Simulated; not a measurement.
CaF$_{2}$: moving Ca off its site

CaF$_{2}$, Fm-3m, a = 5.463 Å (as given, not relaxed at this level: -1.1 GPa). The program: r2SCAN, PAW, 500 eV, Γ-centred 8×8×8 mesh on 3 atoms, Gaussian smearing 0.05 eV; no spin polarisation.

```yaml
crystal:
  lattice:
    - [0.00000, 2.73125, 2.73125]
    - [2.73125, 0.00000, 2.73125]
    - [2.73125, 2.73125, 0.00000]
  atoms:
    - { symbol: Ca, position: [0.00000, 0.00000, 0.00000] }
    - { symbol: F, position: [0.25000, 0.25000, 0.25000] }
    - { symbol: F, position: [0.75000, 0.75000, 0.75000] }
```

Atom 1 (Ca) moves by x along the unit vector (0.577, 0.577, 0.577), with its periodic images; all else is held. y is the free energy of the cell over the start, F the force along the path summed over the moved atoms. Symmetry makes y even in x.

```tsv
x (Å)	y (meV)	F (eV/Å)
-0.200	?	?
-0.100	23.5	0.48
0.000	0.0	0.00
0.025	1.4	-0.12
0.050	5.8	-0.23
0.075	13.1	-0.35
0.125	37.1	-0.61
0.150	54.1	-0.75
0.175	74.8	-0.90
```

Fit y = c2 x² + c4 x⁴ to the energies of the other rows, give the force constant, and predict energy and force of the missing row.

Least squares on the rows shown. y = 2303 x² + 4533 x⁴. The force constant is 2 c2 = 4.61 eV/Å² (for all images moving together, not for a lone atom). The force −dy/dx at the missing row is 1.07 eV/Å (computed 1.07). At x = -0.200 the fit asked for gives 99.4 meV. The run gave 99.5 meV, so the fit is 0.1 meV too low, a small miss on the scale of the series.

Time and hardware: 9 of the runs behind this (r2SCAN single point; inputs of 3 atoms) took 2.6 to 16 s of wall time each (median 13 s), on one thread of Arm Neoverse V2 or Intel Xeon at 2.5 GHz (Skylake/Cascade Lake). Launch command: `dft run input.yaml --threads 1 --pin off --max-ram 2560MiB --backend cpu --events-out ev --progress --plain --runs-dir out`. The hosts were shared, and the program was a development build.
